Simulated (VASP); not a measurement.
Here is a VASP 6.6.1 calculation.

The input INCAR:

```
SYSTEM = SnP
ALGO = Normal
EDIFF = 1E-6
ENCUT = 500
GGA = PE
ISIF = 2
ISMEAR = 0
LASPH = .TRUE.
LCHARG = .FALSE.
LREAL = .FALSE.
LWAVE = .FALSE.
NBANDS = 16
NELM = 80
PREC = Accurate
SIGMA = 0.02
```

The input KPOINTS:

```
k-points
0
G
  4 4 4
  0 0 0
```

File POSCAR:

```
SnP
1.0
    0.0000000000      2.7793363473      2.7793363473
    2.7793363473      0.0000000000      2.7793363473
    2.7793363473      2.7793363473      0.0000000000
Sn P
1 1
Direct
    0.5000000000      0.5000000000      0.5000000000
    0.0000000000      0.0000000000      0.0000000000
```

Potentials or basis: VASP PAW PBE potentials, release 64 (Sn_d_GW, P_GW).

Launch:

```bash
$ cat potpaw_PBE.64/Sn_d_GW/POTCAR potpaw_PBE.64/P_GW/POTCAR > POTCAR
$ mpirun -np 1 vasp_std > vasp.out
```

Problem. Predict the pressure.

Solution. 1.0 GPa.

Problem. Estimate the band gap on the k mesh.

Solution. None (metal or under the smearing width).

Caveat: the k mesh is coarse (spacing up to 0.49 Å⁻¹), so the values aren't converged.

Time and hardware: the PBE single point behind this (2 atoms in its input) needed 6 s (wall time) on one MPI rank of Intel Xeon 6975P-C (Granite Rapids). The host was shared with other jobs, which can slow a run.
